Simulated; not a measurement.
# All-electron card of NbRh

```xyz
2
Lattice="2.8420 0.0000 0.0000 0.0000 2.8420 0.0000 0.0000 0.0000 3.8090" Properties=species:S:1:pos:R:3 pbc="T T T"
Nb    0.0000    0.0000    0.0000
Rh    1.4210    1.4210    1.9045
```

Atom numbers follow the list: Nb1, Rh2.

The conventional cell has a = 2.842 Å, b = 2.842 Å, c = 3.809 Å, α = 90.00°, β = 90.00°, γ = 90.00°. Around Nb (atom 1) lie 8 Rh at 2.77 Å and 4 Nb at 2.84 Å. Rh (atom 2) has 8 Nb at 2.77 Å and 4 Rh at 2.84 Å as nearest neighbours.

The geometry is COD entry 2310202, unchecked; take it as a test cell.

Methods: DFT, PBE, all-electron LAPW, scalar-relativistic; DFT, PBE, PAW with the program's default frozen-core files, scalar-relativistic.

For LAPW: a Γ-centred 14×14×11 k mesh, Fermi–Dirac smearing of 0.05 eV, basis error target 1 meV/atom, no spin polarisation. PAW takes a cutoff of 420 eV at this cell. The runs share mesh, smearing and spin set-up. Values come from LAPW unless marked.

```yaml
Pressure_at_this_cell: 7.60 GPa
Band_gap: "none: bands cross the Fermi level, a metal"
Stress_xx_yy_zz_compression_positive: 6.90, 6.90, 8.99 GPa
Density_of_states_at_the_Fermi_level_0.2_eV_bin: 1.62 states/eV per cell
Löwdin_charges_with_0.14_e_of_the_cell_spilling_out_of_the_atomic_basis_so_their_sizes_and_signs_hang_on_that_basis: Nb1 0.05, Rh2 0.09 e
Bader_charges_from_the_PAW_run: Nb1 +0.97, Rh2 -0.97 e
Volume_per_atom: 103.8 bohr³
```

Timing: of two timed runs behind this (inputs of 2 atoms), the shorter took 20 s of wall time and the longer 81 s, on one thread of Arm Neoverse V1. Launch command: `dft run input.yaml --threads 1 --pin off --max-ram 2048MiB --backend cpu --events-out ev --progress --plain --runs-dir out`. The hosts were shared, and the program was a development build.
